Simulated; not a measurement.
## Calculated 181Ta nuclear quadrupole resonance for Ta5Si3

Cell: a COD entry, atoms as given.

Space group I4/mcm (No. 140); a = 6.5170, c = 11.8730 Å.

```csv
site,Wyckoff,site symmetry,x,y,z
Ta1,16l,..m,0.1660,0.6660,0.1500
Ta9,4c,4/m..,0.0000,0.0000,0.0000
Si11,4a,422,0.0000,0.0000,0.2500
Si13,8h,m.2m,0.8750,0.3750,0.5000
```

One atom of each set is listed; the run and its k-mesh use a cell of 16 atoms with edges of 7.52, 7.52, 7.52 Å.

Computed with an electronic-structure code: DFT, PBE, plane waves and PAW, scalar-relativistic, 420 eV cutoff, Γ-centred 7×7×7 k-points, Fermi–Dirac smearing 0.02 eV.

181Ta: I = 7/2, Q = 3170 mb (year-2017 value). Static lattice, zero field.

Question: Predict the zero-field 181Ta lines of each site.

Answer: For I = 7/2 and η = 0 the lines are |C_Q|/14 times 1, 2 and 3; η shifts the lowest up most. At large η the states mix, and weaker lines appear at sums of the main ones; lines under 5 % of the strongest are left out.

| site | atoms | V_zz (10²¹ V/m²) | C_Q (MHz) | η | line frequencies (MHz) |
| --- | --- | --- | --- | --- | --- |
| Ta1 | 8 | -10.24 | -785 | 0.44 | 86.0, 104.7, 164.9, 190.8 |
| Ta9 | 2 | 11.64 | 892 | 0.00 | 63.7, 127.5, 191.2 |

An axis of threefold or higher order runs through Ta9, so V_zz lies along it and η is zero.

The largest force is 1.0 eV/Å, so the atoms aren't at the calculated equilibrium and relaxing them would move these values. The run finds no gap above 0.1 eV (a metal, or nearly one), so the gradients can move by 10 % or more with the k-mesh. Without spin–orbit coupling the gradients at and beside Ta can be off by some per cent, at some sites by more. With these PAW files V_zz is typically within 2 to 3 % of all-electron values, but misses above 10 % occur on Ta.

The run behind this (16 atoms in its input) needed 16 s of wall time on 4 threads of Intel Xeon Platinum 8488C (Sapphire Rapids), with a peak memory of 1.4 GiB. Launch command: `dft run input.yaml --threads 4 --pin off --max-ram 8192MiB --backend cpu --events-out ev --progress --plain --runs-dir out`. The host was shared, and the program was a development build.
